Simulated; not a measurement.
The system is Ta2O5.

```
Ta O
1.0
     3.84141    0.00000    0.00000
     0.00000    3.86272    0.00000
    -1.81894    0.00000    6.52896
Ta O
2 5
Direct
  0.35047 0.00000 0.20869
  0.64953 0.00000 0.79131
  0.50000 0.00000 0.50000
  0.81024 0.00000 0.12938
  0.18976 0.00000 0.87062
  0.33788 0.50000 0.20167
  0.66212 0.50000 0.79833
```

The cell comes from a database or a generator and needn't be the stable form of this composition.

```yaml
Program: an electronic-structure code
Task: relaxation of cell and atoms
Functional: BLYP
Potentials_or_basis: built-in PAW
Cutoff: "420 eV (not typed: the program's choice for these potentials)"
k_mesh: 5 × 5 × 3
Occupations: fermi-dirac, width 0.05 eV
Spin: no spin polarisation
```

At the start: volume 13.84 Å³/atom.

Question: Where does the relaxation end?

Answer: It ends after 10 steps and the volume is 14.41 Å³/atom (+4.1 %); space group Cmmm (No. 65, to 0.05 Å).

Step by step:
```
step  energy change (eV)  largest force (eV/Å)  volume (Å³)
   1              0.0000                0.1165        96.88
   2             -0.0824                0.0379       101.24
   3             -0.0872                0.0116       100.71
   4             -0.0874                0.0774       100.68
   5             -0.0876                0.0355       100.65
   6             -0.0877                0.0006       100.68
   7             -0.1099                0.0013       100.68
   8             -0.1094                0.0037       100.84
   9             -0.1094                0.0014       100.86
  10             -0.1102                0.0016       100.86
```

Final structure:
```cif
data_structure
_symmetry_space_group_name_H-M 'P 1'
_symmetry_Int_Tables_number 1
_cell_length_a 3.8870
_cell_length_b 3.9099
_cell_length_c 6.9117
_cell_angle_alpha 90.000
_cell_angle_beta 106.221
_cell_angle_gamma 90.000
_cell_volume 100.86
loop_
_atom_site_label
_atom_site_type_symbol
_atom_site_fract_x
_atom_site_fract_y
_atom_site_fract_z
_atom_site_occupancy
Ta1 Ta 0.35477 0.00000 0.21019 1
Ta2 Ta 0.64523 0.00000 0.78981 1
O1 O 0.50000 0.00000 0.50000 1
O2 O 0.81454 0.00000 0.13016 1
O3 O 0.18546 0.00000 0.86984 1
O4 O 0.35101 0.50000 0.20500 1
O5 O 0.64899 0.50000 0.79500 1
```

Caveat: the plane-wave basis is chosen anew once the cell has moved, so the energies of steps on either side of that aren't comparable; the pressure holds a Pulay correction of +0.7 GPa for the finite cutoff; the PAW data sets come from PBE, with cores solved anew for the run's functional, which leaves a small shift of forces and pressure.

Cost: a run of the BLYP cell relaxation behind this (7 atoms in its input) took 14 s (wall time) on 4 threads of Arm Neoverse V2, with a peak memory of 0.43 GiB. The command was `dft run input.yaml --threads 4 --pin off --max-ram 11264MiB --backend cpu --events-out ev --progress --plain --runs-dir out`. The host was shared with other jobs. The program was a development build.
